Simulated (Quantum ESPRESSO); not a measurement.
Write the native input for Quantum ESPRESSO 7.5 that does the following.

```
Task                : single point
Functional          : PBE
Potentials or basis : SSSP 1.3 efficiency PBE
Cutoff              : 748 eV
Density cutoff      : 5987 eV
k mesh              : 7 × 7 × 7
Occupations         : fermi-dirac, width 0.05 eV
Spin                : no spin polarisation
Mixing beta         : 0.5
Most SCF iterations : 120
SCF threshold       : 4e-10 Ry
```

The system is TlCl.

```
Tl Cl
1.0
     0.00000    3.21955    3.21955
     3.21955    0.00000    3.21955
     3.21955    3.21955    0.00000
Tl Cl
1 1
Direct
  0.00000 0.00000 0.00000
  0.50000 0.50000 0.50000
```

The cell comes from a database or a generator and needn't be the stable form of this composition.

The input as run:

pw.in

```
&CONTROL
  calculation = 'scf'
  prefix = 'pwscf'
  outdir = './tmp'
  pseudo_dir = './pseudo'
  tprnfor = .true.
  tstress = .true.
  disk_io = 'nowf'
/
&SYSTEM
  ibrav = 0
  nat = 2
  ntyp = 2
  ecutwfc = 55
  ecutrho = 440
  nbnd = 16
  occupations = 'smearing'
  smearing = 'fd'
  degauss = 0.00367493
/
&ELECTRONS
  conv_thr = 4d-10
  electron_maxstep = 120
  mixing_beta = 0.5
/
ATOMIC_SPECIES
Tl   204.3800 Tl_pbe_v1.2.uspp.F.UPF
Cl    35.4500 cl_pbe_v1.4.uspp.F.UPF
CELL_PARAMETERS angstrom
   0.0000000000    3.2195507644    3.2195507644
   3.2195507644    0.0000000000    3.2195507644
   3.2195507644    3.2195507644    0.0000000000
ATOMIC_POSITIONS crystal
Tl     0.0000000000    0.0000000000    0.0000000000
Cl     0.5000000000    0.5000000000    0.5000000000
K_POINTS automatic
7 7 7 0 0 0
```

Potentials or basis: SSSP 1.3 efficiency PBE.

Command:

```bash
$ OMP_NUM_THREADS=1 pw.x -in pw.in > pw.out
```

Results of the run:

```
Pressure               : 0.7 GPa
Band gap on the k mesh : 2.72 eV, direct
```

Caveat: spin-orbit coupling is left out, which as a rule narrows the gap of such compounds by several tenths of an eV; an odd mesh through Γ misses points on the zone boundary, where band edges often lie.

Wall time 44 s on 1 thread of Arm Neoverse V1 (shared host), peak memory 0.29 GiB.
